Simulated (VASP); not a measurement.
A calculation with VASP 6.6.1 of IrW (native input, structure from a POSCAR):

INCAR

```
PREC     = Accurate       # precision mode
ENCUT    = 500            # plane-wave cutoff, eV
EDIFF    = 1E-6           # SCF threshold, eV
ISMEAR   = 0              # smearing method
SIGMA    = 0.02           # smearing width, eV
LREAL    = F              # projectors in reciprocal space
LASPH    = T              # aspherical terms in the spheres
NELM     = 80             # most SCF steps
ALGO     = Fast           # electronic algorithm
ISIF     = 2              # what is computed and relaxed
LWAVE    = F              # write WAVECAR
LCHARG   = T              # write CHGCAR
GGA      = RP             # functional
LELF     = T              # ELF
LVHAR    = T            
NBANDS   = 23             # bands
```

KPOINTS

```
regular mesh
0
Gamma
  6 10 6
```

The input POSCAR:

```
IrW
1.0
    4.4520000000      0.0000000000      0.0000000000
    0.0000000000      2.7600000000      0.0000000000
    0.0000000000      0.0000000000      4.8110000000
Ir W
2 2
Direct
    0.7500000000      0.5000000000      0.3330000000
    0.2500000000      0.5000000000      0.6670000000
    0.7500000000      0.0000000000      0.8330000000
    0.2500000000      0.0000000000      0.1670000000
```

Potentials or basis: VASP PAW PBE potentials, release 64 (Ir, W).

The run is started by

```sh
$ cat potpaw_PBE.64/Ir/POTCAR potpaw_PBE.64/W/POTCAR > POTCAR
$ mpirun -np 1 vasp_std > vasp.out
```

Q: Write the same calculation in another form: ASE script, structure from a CIF.

A: As run:

run.py

```python
from ase.calculators.vasp import Vasp
from ase.dft.bandgap import bandgap
from ase.io import read

atoms = read('IrW.cif', primitive_cell=True, subtrans_included=False)
calc = Vasp(
    directory='calc',
    xc='rpbe',
    pp='PBE',
    setups='minimal',
    prec='Accurate',
    encut=500,
    ediff=1e-07,
    ismear=0,
    sigma=0.02,
    lreal=False,
    lasph=True,
    nelm=60,
    algo='Fast',
    isif=2,
    lwave=False,
    lcharg=True,
    lelf=True,
    lvhar=True,
    kpts=[6, 10, 6],
    gamma=True,
)
atoms.calc = calc

print('energy (eV):', atoms.get_potential_energy())
print('free energy (eV):', atoms.get_potential_energy(force_consistent=True))
print('forces (eV/A):')
print(atoms.get_forces())
print('stress (eV/A^3, Voigt):', atoms.get_stress())
print('Fermi level (eV):', calc.get_fermi_level())
gap, top, bottom = bandgap(calc)
print('band gap (eV):', gap, 'from (spin, k, band)', top, 'to', bottom)
```

IrW.cif

```cif
data_IrW
_cell_length_a 4.45200000
_cell_length_b 2.76000000
_cell_length_c 4.81100000
_cell_angle_alpha 90.00000000
_cell_angle_beta 90.00000000
_cell_angle_gamma 90.00000000
_space_group_name_H-M_alt 'Pmma'
_space_group_name_Hall '-P 2a 2a'
_space_group_IT_number 51
loop_
_space_group_symop_operation_xyz
'x,y,z'
'-x,-y,-z'
'-x+1/2,-y,z'
'x+1/2,y,-z'
'x+1/2,-y,-z'
'-x+1/2,y,z'
'-x,y,-z'
'x,-y,z'
loop_
_atom_site_label
_atom_site_type_symbol
_atom_site_symmetry_multiplicity
_atom_site_Wyckoff_symbol
_atom_site_fract_x
_atom_site_fract_y
_atom_site_fract_z
_atom_site_occupancy
Ir1 Ir 2 f 0.7500000000 0.5000000000 0.3330000000 1
W1 W 2 e 0.7500000000 0.0000000000 0.8330000000 1
```

Potentials or basis: VASP PAW PBE potentials, release 64 (Ir, W).

Command:

```console
$ python run.py
```

Both were run:

|  | native input, structure from a POSCAR | ASE script, structure from a CIF |
| --- | --- | --- |
| Pressure | 10.6 GPa | 10.5 GPa |
| Largest force | 0.952 eV/Å | 0.952 eV/Å |
| Band gap on the k mesh | none (metal or under the smearing width) | none (metal or under the smearing width) |

Keys that steer only the numerical path or the files written may differ.

Caveat: the PAW data sets were made with another functional, which shifts forces and pressure a little.

Of two timed runs behind this (RPBE single point; inputs of 4 atoms), the shorter took 89 s of wall time and the longer 95 s, on one MPI rank of AMD EPYC 7R13 (Zen 3). The hosts were shared with other jobs.
